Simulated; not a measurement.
## InRh: the effect of functional

The system is InRh.

```xyz
2
Lattice="3.2172 0.0000 0.0000 0.0000 3.2172 0.0000 0.0000 0.0000 3.2172" Properties=species:S:1:pos:R:3 pbc="T T T"
In    1.6086    1.6086    1.6086
Rh    0.0000    0.0000    0.0000
```

The cell isn't the ideal one: volume scaled by 1.02.

Alike in all runs:

```yaml
Program: an electronic-structure code
Task: single point
Potentials_or_basis: all-electron LAPW, scalar-relativistic
Cutoff: 259 eV (chosen from the basis error)
Basis_error_allowed: 0.001 eV/atom
k_mesh: 8 × 8 × 8
Occupations: fermi-dirac, width 0.05 eV
Spin: no spin polarisation
```

```tsv
functional	pressure (GPa)
LDA	-8.8
PBEsol	-4.3
r2SCAN	?
```

**Question.** What does the run with functional r2SCAN give?

**Answer.** Pressure -2.0 GPa.

Runs at the PBE level aren't shown here.

Run times: 3 timed runs behind this (inputs of 2 atoms) needed 10 to 15 s of wall time each, on one thread of Intel Xeon at 2.7 GHz. The hosts were shared, so the times are rough. The program was a development build.
